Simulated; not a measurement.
**Relaxing TiPd$_{2}$**

All numbers below come from DFT PBE, scalar-relativistic, plane waves, PAW. Settings: 420 eV cutoff, 12×10×4 k-mesh, Gaussian smearing of 0.10 eV, no spin polarisation.

What was changed: biaxial strain in the a-b plane, c and atoms relaxed: -1.5 %.

Command:

```bash
dft run input.yaml --threads 1 --pin off --max-ram 1331MiB --backend cpu --events-out ev --progress --plain --runs-dir out
```

Input:

```yaml
crystal:
  lattice:
    - [3.0263050922, 0.0, 0.0]
    - [0.0, 3.4329691519, 0.0]
    - [0.0, 0.0, 8.7748207869]
  atoms:
    - { symbol: Ti, position: [0.0, 0.0, 0.0] }
    - { symbol: Ti, position: [0.5, 0.5, 0.5] }
    - { symbol: Pd, position: [0.0, 0.0, 0.6578622399] }
    - { symbol: Pd, position: [0.5, 0.5, 0.8421377601] }
    - { symbol: Pd, position: [0.5, 0.5, 0.1578622399] }
    - { symbol: Pd, position: [0.0, 0.0, 0.3421377601] }
basis:
  ecutwfc: 420
kpoints:
  mp_grid: { grid: [12, 10, 4] }
hamiltonian:
  xc: pbe
scf:
  occupations: { method: gaussian, width: 0.1 }
output:
  forces: true
  stress: true
  eigenvalues: true
relax:
  adjacent_minimum: "off"
  f_tol: 0.008
  max_steps: 40
  cell: { stress_tol: 0.015, fix: [a, b, gamma] }
```

F is the free energy. Steps run on the plane waves of an earlier cell, but the last one, and at times one on the way, on a freshly chosen basis, so a repeated geometry can differ a little in energy. The held parts of the cell keep their stress, so P needn't end at zero.

Steps:

```csv
step,F − F(1) (eV),largest force component (eV/Å),V (Å³/atom),P (GPa)
1,0.0000,0.102,15.194,3.67
2,-0.0057,0.019,15.394,1.63
3,-0.0066,0.001,15.342,2.15
4,-0.0066,0.000,15.339,2.18
5,-0.0069,0.000,15.339,2.17
```

Relaxed structure:

```xyz
6
Lattice="3.0263 0.0000 0.0000 0.0000 3.4330 0.0000 0.0000 0.0000 8.8589" Properties=species:S:1:pos:R:3 pbc="T T T"
Ti    0.0000    0.0000    0.0000
Ti    1.5132    1.7165    4.4294
Pd    0.0000    0.0000    5.8162
Pd    1.5132    1.7165    7.4721
Pd    1.5132    1.7165    1.3868
Pd    0.0000    0.0000    3.0427
```

It takes space group Immm (No. 71, orthorhombic). Conventional cell: a = 3.026 Å, b = 3.433 Å, c = 8.859 Å, α = 90.00°, β = 90.00°, γ = 90.00°. Ti (site symmetry mmm) has 10 Pd at 2.68 to 3.04 Å and 2 Ti at 3.03 Å as nearest neighbours. Pd (site symmetry mm2) is surrounded by 5 Ti at 2.68 to 3.04 Å and 7 Pd at 2.77 to 3.03 Å.

The run converged. The run took about 80 core-seconds.